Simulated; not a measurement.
RuN:

```
Ru N
1.0
     0.00000    2.28214    2.28214
     2.28214    0.00000    2.28214
     2.28214    2.28214    0.00000
Ru N
1 1
Direct
  0.00000 0.00000 0.00000
  0.25000 0.25000 0.25000
```

The cell comes from a database or a generator and needn't be the stable form of this composition.

```yaml
Program: an electronic-structure code
Task: single point
Functional: PBE
Potentials_or_basis: built-in PAW
Cutoff: "420 eV (not typed: the program's choice for these potentials)"
k_mesh: 10 × 10 × 10
Occupations: fermi-dirac, width 0.05 eV
Spin: no spin polarisation
```

On this cell: pressure -2.9 GPa; largest force zero by symmetry; band gap on the k mesh none (metal or under the smearing width).

The same run follows on a disturbed copy (atoms moved at random, drawn with an rms of 0.05 Å):

```
CELL_PARAMETERS angstrom
0.00000 2.28214 2.28214
2.28214 0.00000 2.28214
2.28214 2.28214 0.00000
ATOMIC_POSITIONS crystal
Ru 0.98410 0.00431 0.01264
N 0.24401 0.26279 0.24652
```

Question: What changes?

Answer: The energy (extrapolated to zero smearing) moves by +6.2 meV/atom; pressure -2.7 GPa; largest force 0.537 eV/Å; band gap on the k mesh none (metal or under the smearing width).

Forces on the atoms (eV/Å):
```
Ru  -0.182 -0.139  0.486
N    0.182  0.139 -0.486
```

Stress tensor (GPa, compression positive):
```
-2.57 -3.07  0.86
-3.07 -2.55  1.14
 0.86  1.14 -2.83
```

Of two timed runs behind this (PBE single point; inputs of 2 atoms), the shorter took 1.5 s of wall time and the longer 7 s, on 2 threads of Arm Neoverse V2. Launch command: `dft run input.yaml --threads 2 --pin off --max-ram 5120MiB --backend cpu --events-out ev --progress --plain --runs-dir out`. The hosts were shared, and the program was a development build.
